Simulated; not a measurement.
# WO3 with iodine replacing O: Gradients around a point defect

Defect: iodine replacing O, cell charge +1, 64 atoms; a supercell of WO3 (space group P4/ncc) built from a COD entry, with the ions relaxed around the defect (PBE).

Space group P4 (No. 75); a = 10.5770, c = 7.8626 Å.

```
site  Wyckoff  site symmetry       x       y       z
  W1       1b            4..  0.5000  0.5000  0.2858
  W2       2c            2..  0.5000  0.0000  0.2840
  W4       1a            4..  0.0000  0.0000  0.2804
  W5       4d              1  0.2494  0.7506  0.2214
  W9       4d              1  0.2474  0.7532  0.7179
 W13       1b            4..  0.5000  0.5000  0.7118
 W14       2c            2..  0.5000  0.0000  0.7840
 W16       1a            4..  0.0000  0.0000  0.7878
 O17       4d              1  0.3556  0.8941  0.2492
 O18       4d              1  0.3550  0.3918  0.2792
 O19       4d              1  0.8557  0.8951  0.2407
 O20       4d              1  0.8561  0.3938  0.2538
 O33       4d              1  0.3947  0.8551  0.7514
 O34       4d              1  0.3942  0.3543  0.7152
 O35       4d              1  0.8971  0.8538  0.7620
 O36       4d              1  0.8940  0.3543  0.7549
   I       1b            4..  0.5000  0.5000  0.9988
 O50       2c            2..  0.5000  0.0000  0.0074
 O52       1a            4..  0.0000  0.0000  0.0096
 O53       4d              1  0.2384  0.7627  0.4956
 O57       4d              1  0.2634  0.7365  0.9978
 O61       1b            4..  0.5000  0.5000  0.4984
 O62       2c            2..  0.5000  0.0000  0.5077
 O64       1a            4..  0.0000  0.0000  0.5050
```

One atom of each set is listed.

Computed with an electronic-structure code: DFT, PBE, plane waves and PAW, scalar-relativistic, 420 eV cutoff, Γ-centred 2×2×3 k-points, Fermi–Dirac smearing 0.01 eV, cell charge +1.

V_zz is the principal component of the electric field gradient with the largest magnitude, η = (V_xx − V_yy)/V_zz and C_Q = eQV_zz/h.

Moments used: Q(127I) = -688.2 mb; Q(17O) = -25.58 mb. A dash for C_Q marks nuclei without such a moment.

The last gradient column comes from a run on the pure host: its own cell of 16 atoms at the same lattice, PBE, 5×5×3 k-points, ions relaxed with PBE. Small differences can come from the two k-meshes.

Problem. What gradients do the nuclei at and around the defect feel?

Solution. The run is not spin-polarised.

| site | atoms alike | distance (Å) | to the next image (Å) | V_zz (10²¹ V/m²) | η | C_Q (MHz) | V_zz (η) in the pure host |
| --- | --- | --- | --- | --- | --- | --- | --- |
| I | 1 | 0.00 | 7.86 | -15.20 | 0.00 | 253 | O 1.78 (0.00) |
| W13 | 1 | 2.26 | 5.61 | -26.0 | 0.00 | – | 15.06 (0.00) |
| W1 | 1 | 2.26 | 5.61 | -29.9 | 0.00 | – | 15.06 (0.00) |
| O18 | 4 | 2.92 | 5.97 | 4.50 | 0.01 | -2.79 | 4.62 (0.43) |
| O34 | 4 | 2.93 | 5.95 | 3.35 | 0.23 | -2.07 | 4.62 (0.43) |
| O57 | 4 | 3.54 | 8.45 | -1.74 | 0.97 | 1.08 | 1.78 (0.00) |
| W4 | 1 | 7.80 | 7.80 | 6.62 | 0.00 | – | 15.06 (0.00) |
| O64 | 1 | 8.43 | 8.43 | 0.97 | 0.00 | -0.600 | 1.78 (0.00) |

The nearest sites are listed, then the nearest (where missing) and the farthest of each element: 8 of 24 sites, with |V_zz| up to 22.3 on the others.

Against the pure host, among the host's own atoms, the gradient tensor moves most on W1 at 2.26 Å, by 45.0 along its most changed direction (V_zz from 15.06 to -29.9); on O64, the farthest listed (8.43 Å), it moves by 0.81. On O57 the largest value lies along another axis than in the host, so the two V_zz can't be compared directly. On W13 and W1 the defect's part outweighs the host's, and V_zz turns sign along the same axis.

The impurity has 2 W at 2.26 Å, angle 180°.

The defect repeats with the cell of 64 atoms, so it feels its images. W4 and O64 lie about as near to a second image as to the first, so V_zz and η there (zeros too) aren't those beside a lone defect. The relaxation keeps the site symmetry 4 of the start, so the impurity can move only along its axis; a start off the site could end lower. A uniform background compensates the cell's charge. Without spin–orbit coupling the gradients at and beside I and W can be off by some per cent, at some sites by more. The cell keeps the host's lattice, and with the defect in it the PBE pressure is 8 GPa (in a charged cell this depends on the convention for the mean potential). Where η is near 1 the sign of V_zz means little.

The relaxation (12 steps) took 7.4 min of wall time (28 min of CPU time) and 6.3 GiB at its peak, on 4 threads of Intel Xeon Platinum 8259CL CPU @ 2.50GHz (Skylake/Cascade Lake) (x86_64; 16 cores open to the job, memory cap 8.0 GiB, no GPU), a shared host with a load of 0.3 a core.
